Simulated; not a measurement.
## InS: a prediction, then the measurements

The calculation used DFT PBE, scalar-relativistic, plane waves, PAW.

Plane waves to 420 eV, a k mesh through Γ of 6×4×8 on the computed 8-atom cell and Gaussian smearing (0.02 eV); no spin polarisation.

Relaxed structure:

```yaml
crystal:
  lattice:
    - [4.88258, 0.00000, 0.00000]
    - [0.00000, 10.68429, 0.00000]
    - [0.00000, 0.00000, 3.99997]
  atoms:
    - { symbol: In, position: [0.12097, 0.12062, 0.00000] }
    - { symbol: In, position: [0.87903, 0.87938, 0.00000] }
    - { symbol: In, position: [0.62097, 0.37938, 0.50000] }
    - { symbol: In, position: [0.37903, 0.62062, 0.50000] }
    - { symbol: S, position: [0.94499, 0.34468, 0.00000] }
    - { symbol: S, position: [0.05501, 0.65532, 0.00000] }
    - { symbol: S, position: [0.44499, 0.15532, 0.50000] }
    - { symbol: S, position: [0.55501, 0.84468, 0.50000] }
```

- Space group: Pnnm (No. 58)
- Volume per atom: 26.08 Å³
- Formation energy from the elements' standard states (uncorrected): -0.515 eV/atom
- Kohn–Sham band gap: 1.50 eV
- Orbital (Löwdin) character of the top 1 eV of the valence band: S 3p 70 %, In 5p 21 %
- Orbital (Löwdin) character of the lowest 1 eV of the conduction band: In 5s 42 %, S 3p 29 %, In 5p 18 %, S 3s 8 %
- Bader charge by site (e): In (4 in the cell) 0.89, S (4 in the cell) -0.89

**Against measurements.**

A measured direct gap of InS is 2.09 eV (direct; 300 K; “Physical, optical and nonlinear properties of InS single crystal”, 2013, arxiv:1309.7485); the calculated 1.68 eV falls short of it by 0.41 eV. Kohn–Sham gaps of semilocal functionals fall short of measured ones as a rule.

It was relaxed from a cell as deposited in COD. Löwdin shares on free-atom orbitals overweight diffuse shells in the empty bands.

Wall time of the runs with 8 atoms in the input, where recorded: PBE cell relaxation, 4.2 min; PBE single point, 4.3 min. They ran on one thread of Arm Neoverse V1. Launch command: `dft run input.yaml --threads 1 --pin off --max-ram 2560MiB --backend cpu --events-out ev --progress --plain --runs-dir out`. The times give a sense of scale, and aren't a controlled comparison. The hosts were shared, so the times are rough. The program was a development build.
